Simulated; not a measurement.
## Strain and the gap of CdBr2 (R-3m)

A 3-atom cell of CdBr2 started from a crystallographic database, relaxed with r2SCAN+rVV10. The symmetry is R-3m (No. 166, trigonal); a = 3.981 Å, c = 18.848 Å in the conventional setting, 28.75 Å³ an atom. Cd has 6 Br at 2.78 Å; Br has 3 Cd at 2.78 Å.

The axes x, y and z are those of this cell:
```
CELL_PARAMETERS angstrom
1.99054 1.14924 6.28279
-1.99054 1.14924 6.28279
0.00000 -2.29848 6.28279
ATOMIC_POSITIONS crystal
Cd 0.00000 0.00000 0.00000
Br 0.25025 0.25025 0.25025
Br 0.74975 0.74975 0.74975
```

Unstrained: The PBE gap is indirect, 2.809 eV (Γ–S₀ (0.51 of the way from Γ) to Γ), below the direct gap of 2.989 eV at Γ. r2SCAN gives an indirect gap of 3.443 eV, from Γ–S₀ (0.51 of the way from Γ) to Γ; the least direct gap is 3.630 eV at Γ. The HSE06 gap is indirect, 4.010 eV (Γ–S₀ (0.51 of the way from Γ) to Γ), below the direct gap of 4.203 eV at Γ. Meshes: PBE 8×8×8, r2SCAN 8×8×8, HSE06 6×6×6. Strains are changes of length per length, and xy shears are angles. After each strain the atoms were relaxed again with r2SCAN+rVV10 within the symmetry that the strain leaves, so tilts or polar shifts that break it weren't tested; points keep the names that they have in the unstrained zone. No spin polarisation and no zero-point or thermal motion.

Changes of the least gap in eV (an overlap counts as a negative gap):

| strain | volume change (%) | space group | PBE | r2SCAN | HSE06 |
| --- | --- | --- | --- | --- | --- |
| biaxial -1.17 % in x and y, z held | -2.3 | R-3m | +0.049 | +0.059 | +0.053 |
| isotropic -2.74 % on every length | -8.0 | R-3m | +0.040 | +0.069 | – |
| epitaxial -2.37 % in the xy plane, free normal strain +2.08 % | -2.7 | R-3m | +0.065 | +0.077 | +0.067 |
| xy shear, engineering strain (angle) +5.16 % | -0.1 | P-1 | -0.035 | -0.038 | – |

Biaxial -1.17 % in x and y, z held. HSE06: the gap goes from 4.010 to 4.063 eV (+0.053 eV); the edges go from Γ–S₀ (0.51) → Γ to (-0.005, 0.172, -0.177) → Γ. Stress change with PBE, compression positive: xx +0.92, yy +0.92, zz +0.36 GPa.

Isotropic -2.74 % on every length. r2SCAN: the gap goes from 3.443 to 3.512 eV (+0.069 eV); the edges go from Γ–S₀ (0.51) → Γ to (-0.005, 1/6, -0.172) → Γ. Stress change with PBE, compression positive: xx +2.97, yy +2.97, zz +2.17 GPa.

Epitaxial -2.37 % in the xy plane, free normal strain +2.08 %. HSE06: the gap goes from 4.010 to 4.077 eV (+0.067 eV); the edges go from Γ–S₀ (0.51) → Γ to T → Γ. Stress change with PBE, compression positive: xx +1.62, yy +1.62, zz +0.15 GPa.

Xy shear, engineering strain (angle) +5.16 %. r2SCAN: the gap goes from 3.443 to 3.405 eV (-0.038 eV); the edges go from Γ–S₀ (0.51) → Γ to (0.135, -0.057, -0.193) → Γ. Stress change with PBE, compression positive: xx +0.02, yy +0.11, zz +0.02, xy -0.79, xz +0.06 GPa.

The runs are scalar-relativistic, without spin-orbit coupling.

Where an edge lies off the special points, it is a point of the mesh or the k point where a search put PBE's edge or least direct gap, reused for the other functionals, whose own edges may lie a little apart.

Coordinates of k points refer to the reciprocal vectors of the primitive cell of the runs.

Wall-clock times with 3 atoms in the input: PBE single point (5 runs), 1.6 to 7.2 s each; r2SCAN single point (5 runs), 3.4 to 16 s each; HSE06 single point (3 runs), 1.7 to 2 min each. They ran on 4 threads of Intel Xeon Platinum 8375C (Ice Lake). Launch command: `dft run input.yaml --threads 4 --pin off --max-ram 4608MiB --backend cpu --events-out ev --progress --plain --runs-dir out`. The times give a sense of scale, and aren't a controlled comparison. The hosts were shared, and the program was a development build.
